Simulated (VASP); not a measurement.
Crystal: MgTe.

```
Mg Te
1.0
     4.21429    0.00000    0.00000
    -2.10715    3.64969    0.00000
     0.00000    0.00000    6.86211
Mg Te
2 2
Direct
  0.00000 0.00000 0.50000
  0.00000 0.00000 0.00000
  0.33333 0.66667 0.25000
  0.66667 0.33333 0.75000
```

The cell comes from a database or a generator and needn't be the stable form of this composition.

| Quantity | Value |
| --- | --- |
| Program | VASP 6.6.1 |
| Task | relaxation of cell and atoms |
| Functional | LDA |
| Potentials or basis | VASP PAW LDA potentials, release 64 (Mg, Te) |
| Cutoff | 600 eV |
| k mesh | 9 × 9 × 4 |
| Occupations | gaussian, width 0.02 eV |
| Spin | no spin polarisation |

At the start: pressure -2.7 GPa; volume 26.39 Å³/atom.

Problem. Where does the relaxation end?

Solution. Over 7 steps the energy falls by 13.2 meV/atom and the volume is 24.93 Å³/atom (-5.5 %); space group P6_3/mmc (No. 194, to 0.05 Å).

The path:
```tsv
step	energy change (eV)	largest force (eV/Å)	pressure (GPa)	volume (Å³)
1	0.0000	0.0000	-2.73	105.55
2	-0.0514	0.0000	0.48	98.81
3	-0.0527	0.0000	0.01	99.67
4	-0.0526	0.0000	-0.06	99.79
5	-0.0527	0.0000	-0.06	99.78
6	-0.0527	0.0000	-0.05	99.78
7	-0.0527	0.0000	-0.03	99.73
```

Final structure:
```xyz
4
Lattice="4.1344 0.0000 0.0000 -2.0672 3.5805 0.0000 0.0000 0.0000 6.7369" Properties=species:S:1:pos:R:3 pbc="T T T"
Mg    0.0000    0.0000    3.3685
Mg    0.0000    0.0000    0.0000
Te    0.0000    2.3870    1.6842
Te    2.0672    1.1935    5.0527
```

Timing: the LDA cell relaxation behind this (4 atoms in its input) needed 1.7 min of wall time on one MPI rank of AMD EPYC 9R45 (Zen 5). Launch command: `mpirun -np 1 vasp_std > vasp.out`. The host was shared with other jobs.
